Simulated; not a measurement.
Input for the program (plane-wave DFT, PAW):

```yaml
crystal:
  lattice:
    - [4.2158774965, 0.0, 0.0]
    - [-2.1079387482, 3.6510570112, 0.0]
    - [0.0, 0.0, 7.27099062]
  atoms:
    - { symbol: Sr, position: [0.0, 0.0, 0.0] }
    - { symbol: Zn, position: [0.66666667, 0.33333333, 0.37131616] }
    - { symbol: Zn, position: [0.33333333, 0.66666667, 0.62868384] }
    - { symbol: As, position: [0.66666667, 0.33333333, 0.72789612] }
    - { symbol: As, position: [0.33333333, 0.66666667, 0.27210388] }
basis:
  ecutwfc: 500
kpoints:
  mp_grid: { grid: [6, 6, 4] }
hamiltonian:
  xc: r2scan
scf:
  occupations: { method: gaussian, width: 0.02 }
output:
  forces: true
  stress: true
  eigenvalues: true
relax:
  adjacent_minimum: "off"
  f_tol: 0.01
  max_steps: 40
```

Launched with
```bash
dft run input.yaml --threads 2 --pin off --max-ram 5120MiB --backend cpu --events-out ev --progress --plain --runs-dir out
```

Theory: DFT r2SCAN, scalar-relativistic, plane waves, PAW.

Part of what the program printed, abridged:

```
Warning: output.stress: scf.convergence.dr2_threshold = 1e-7 eV (the SCF's general default) is looser than the 5e-10 eV advised for a printed stress (1e-10 eV for each atom of the cell: 5). ...
Pseudopotentials: kind: paw
Pseudopotential: Sr, paw, valence charge 10, recommended cutoff 500 eV (meta_gga)
Pseudopotential: Zn, paw, valence charge 12, recommended cutoff 500 eV (meta_gga)
Pseudopotential: As, paw, valence charge 15, recommended cutoff 500 eV (meta_gga)
Functional definition: r2SCAN
Crystal: 5 atoms, lattice volume = 111.918 Å³
Basis set: ecut = 500 eV, 2901 PW (Γ), exchange–correlation on 128×128×216 points (64 copies of the dense FFT grid, shifted against one another)
Bands: 39, of which v1, the nominal top of the filled ones, is band 32 counted from 1 (31 counted from 0)
Symmetry: 12 space group operations
Space group: P-3m1 (ITA 164), of the structure as read, at distance tolerance 4.8e-5 Å
k-points: 24 of 144
Initial density: superposition of atomic densities (neutral atoms: chi_scale 0, normalization atom), corrected by the library's trained network
Initial wavefunctions: pseudopotential atomic-orbital guess
Functional: x = r2scan, c = r2scan; τ floored in thin density (d = 2e-4 eV/Å³)
SCF iter   1: F=—  HF=-19939.651277 eV  |F-HF|=—  |Δ(HF+E_count)|=         —  Δρ=1.34e-2  dr2=1.53e-1  dr2_τ=1.36e-2  ethr=1.77e-3  ⟨swp⟩=8.8  Hψ=4618  notcnv=0  defer=1
SCF iter   2: F=—  HF=-19939.691039 eV  |F-HF|=—  |Δ(HF+E_count)|=   3.98e-2  Δρ=2.49e-3  dr2=1.10e-2  dr2_τ=7.73e-4  ethr=2.39e-4  ⟨swp⟩=3.1  Hψ=1792  notcnv=0  defer=46
SCF iter   3: F=—  HF=-19939.686614 eV  |F-HF|=—  |Δ(HF+E_count)|=   4.42e-3  Δρ=3.01e-3  dr2=7.96e-3  dr2_τ=1.04e-4  ethr=1.72e-5  ⟨swp⟩=2.0  Hψ=1397  notcnv=0  defer=46
SCF iter   4: F=—  HF=-19939.685864 eV  |F-HF|=—  |Δ(HF+E_count)|=   7.51e-4  Δρ=9.75e-4  dr2=1.64e-3  dr2_τ=2.08e-5  ethr=1.24e-5  ⟨swp⟩=3.0  Hψ=1726  notcnv=0  defer=46
SCF iter   5: F=—  HF=-19939.685507 eV  |F-HF|=—  |Δ(HF+E_count)|=   3.57e-4  Δρ=2.77e-4  dr2=1.25e-4  dr2_τ=3.28e-6  ethr=2.57e-6  ⟨swp⟩=2.0  Hψ=1753  notcnv=0  defer=46
SCF iter   6: F=—  HF=-19939.685542 eV  |F-HF|=—  |Δ(HF+E_count)|=   3.44e-5  Δρ=1.00e-4  dr2=1.60e-5  dr2_τ=4.37e-7  ethr=1.96e-7  ⟨swp⟩=3.0  Hψ=1673  notcnv=0  defer=46
SCF iter   7: F=-19939.685547 eV  HF=-19939.685546 eV  |F-HF|=2.13e-7  |Δ(HF+E_count)|=   4.77e-6  Δρ=3.29e-5  dr2=1.24e-6  dr2_τ=3.88e-8  ethr=3.91e-9  ⟨swp⟩=9.7  Hψ=5323  notcnv=0
SCF 1 converged in 7 iterations: F = -19939.685547 eV  dr2 = 1.24e-6
relax step   1: F+E_penalty+E_count = -19939.68554670 eV  Δ(F+E_penalty+E_count) = +0.000e0 eV  max|allowed force component| = 5.784e-3 eV/Å  Δτ_max = 0.0000 Å  (7 SCF iters, dr2 threshold 2.50e-6 eV, accepted)
Initial density: handed on by an earlier stage of this run
Initial wavefunctions: those handed on with the density
SCF iter   1: F=—  HF=-19939.685546 eV  |F-HF|=—  |Δ(HF+E_count)|=         —  Δρ=3.29e-5  dr2=1.24e-6  dr2_τ=3.88e-8  ethr=1.93e-9  ⟨swp⟩=1.0  Hψ=2448  notcnv=0
SCF iter   2: F=—  HF=-19939.685547 eV  |F-HF|=—  |Δ(HF+E_count)|=   2.74e-7  Δρ=2.08e-5  dr2=4.88e-7  dr2_τ=6.43e-9  ethr=1.93e-9  ⟨swp⟩=2.2  Hψ=1075  notcnv=0
SCF iter   3: F=-19939.685547 eV  HF=-19939.685547 eV  |F-HF|=5.39e-9  |Δ(HF+E_count)|=   2.42e-7  Δρ=4.83e-6  dr2=3.57e-8  dr2_τ=7.78e-10  ethr=1.56e-10  ⟨swp⟩=4.3  Hψ=4217  notcnv=0
SCF 2 converged in 3 iterations: F = -19939.685547 eV  dr2 = 3.57e-8
relax step   2: F+E_penalty+E_count = -19939.68554700 eV  Δ(F+E_penalty+E_count) = -2.984e-7 eV  max|allowed force component| = 5.570e-3 eV/Å  Δτ_max = 0.0000 Å  (3 SCF iters, accepted)
SCF iter   1: F=—  HF=-19939.685547 eV  |F-HF|=—  |Δ(HF+E_count)|=         —  Δρ=4.84e-6  dr2=3.57e-8  dr2_τ=7.78e-10  ethr=5.58e-11  ⟨swp⟩=1.0  Hψ=3379  notcnv=0
SCF iter   2: F=-19939.685547 eV  HF=-19939.685547 eV  |F-HF|=6.20e-9  |Δ(HF+E_count)|=  5.02e-10  Δρ=2.90e-6  dr2=1.56e-8  dr2_τ=1.61e-10  ethr=5.58e-11  ⟨swp⟩=4.0  Hψ=3141  notcnv=0
SCF 3 converged in 2 iterations: F = -19939.685547 eV  dr2 = 1.56e-8
SCF converged after 2 iterations
Free energy (F): -19939.685547 eV
Harris-Foulkes:  -19939.685547 eV  (|F-HF|=6.20e-9)
Internal energy: -19939.685547 eV  (E = F + TS)
E sigma→0 (E₀):  -19939.685547 eV
Fermi energy:    9.440393 eV
--- Per-component energies (eV) ---
  E_band       = -537.362645
  E_kinetic    = 715.090323
  E_local      = -8248.206312  (includes V_loc(G=0)·N_el)
  E_nonlocal   = 95.322521
  E_hartree    = 3876.513760
  E_xc         = -561.440455
  E_vxc        = -455.422461  (∫ρ·V_xc dr)
  E_paw        = -10110.388418  (= ΣΔE_a)
  E_vpaw       = -421.120009  (= ΣTr[D̂ρ^β])
  E_aug_tail   = -0.000109  (compensation charges beyond the density's cutoff)
  E_vtau       = 23.945044  (kinetic-family band-sum trace: ∫τ·v_τ [+ j·A + Jᵃ·Aᵃ] dr)
  E_ewald      = -5703.150767
  E_core_change = -3.426089  (= ΣΔE_core)
  E_smearing   =  0.000000  (= −TS)
--- Forces (eV/Å), atoms counted from 1 ---
  atom   1  Sr     0.00000000     0.00000000     0.00000000
  atom   2  Zn     0.00000000     0.00000000     0.00441004
  atom   3  Zn     0.00000000     0.00000000    -0.00441004
  atom   4  As     0.00000000     0.00000000    -0.00557217
  atom   5  As     0.00000000     0.00000000     0.00557217
--- Stress (GPa, compression-positive) ---
       -0.049088       0.000000       0.000000
        0.000000      -0.049088       0.000000
        0.000000       0.000000      -0.067569
  P = ⅓ Tr σ = -0.0552 GPa (-0.552 kbar)
--- Band table (eV; the first three rows and the last of 24) ---
  k-point 0: bands = ["-27.4884", "-26.4832", "-26.4832", "-26.4830", "-26.4830", "-26.4699", "-26.4698", "-26.4678", "-26.4678", "-26.4675", "-26.4675", "-9.0204", "-8.8470", "-8.8470", "-3.2380", "-2.0532", "1.4763", "1.4763", "1.5354", "1.5354", "1.7331", "1.7331", "1.7496", "1.8202", "1.9343", "1.9343", "3.8917", "7.7621", "7.7621", "8.9344", "9.0802", "9.0802", "9.8002", "10.3816", "11.5043", "12.4490", "12.4490", "13.1385", "13.1385"]
  k-point 1: bands = ["-27.4884", "-26.4832", "-26.4832", "-26.4829", "-26.4829", "-26.4699", "-26.4698", "-26.4678", "-26.4678", "-26.4675", "-26.4675", "-9.0225", "-8.8470", "-8.8470", "-3.1200", "-2.2129", "1.4734", "1.4734", "1.5378", "1.5378", "1.6552", "1.7351", "1.7351", "1.8274", "1.9324", "1.9324", "4.3284", "7.8545", "7.8976", "7.8976", "8.8127", "8.8127", "9.8103", "11.0670", "12.0473", "12.4954", "12.4954", "13.2939", "13.2939"]
  k-point 2: bands = ["-27.4884", "-26.4832", "-26.4832", "-26.4829", "-26.4829", "-26.4699", "-26.4698", "-26.4677", "-26.4677", "-26.4675", "-26.4675", "-9.0246", "-8.8470", "-8.8470", "-2.9394", "-2.4343", "1.4707", "1.4707", "1.5402", "1.5402", "1.5851", "1.7371", "1.7371", "1.8287", "1.9304", "1.9304", "4.9010", "6.9743", "8.1860", "8.1860", "8.4099", "8.4099", "9.8327", "11.1429", "12.3923", "12.3923", "13.1775", "14.1604", "14.1604"]
  k-point 23: bands = ["-27.4754", "-26.4829", "-26.4828", "-26.4828", "-26.4810", "-26.4694", "-26.4694", "-26.4679", "-26.4677", "-26.4677", "-26.4664", "-9.0134", "-9.0134", "-8.9240", "-1.9229", "-1.9229", "1.6139", "1.6291", "1.6291", "1.6688", "1.6772", "1.7397", "1.7397", "1.8684", "2.0482", "2.0482", "3.9687", "3.9687", "5.2711", "6.2983", "7.0994", "7.0994", "11.4731", "11.4731", "13.9678", "14.0636", "14.2433", "14.2433", "15.5046"]
--- Relaxed structure (2 steps of the walk, 2 accepted, 0 SCFs on fresh bases) ---
  F+E_penalty+E_count = -19939.68554700 eV   max|allowed force component| = 5.570e-3 eV/Å
  atoms:
    - { symbol: Sr, position: [0.0, 0.0, 0.0] }
    - { symbol: Zn, position: [0.66666666, 0.33333333, 0.37131616] }
    - { symbol: Zn, position: [0.33333333, 0.66666666, 0.62868384] }
    - { symbol: As, position: [0.66666666, 0.33333333, 0.72789612] }
    - { symbol: As, position: [0.33333333, 0.66666666, 0.27210388] }
```

The relaxation met its thresholds.

It took 6.3 s on 2 threads of AMD EPYC 9R45 96-Core Processor (Zen 5) (shared host), peak memory 0.76 GiB.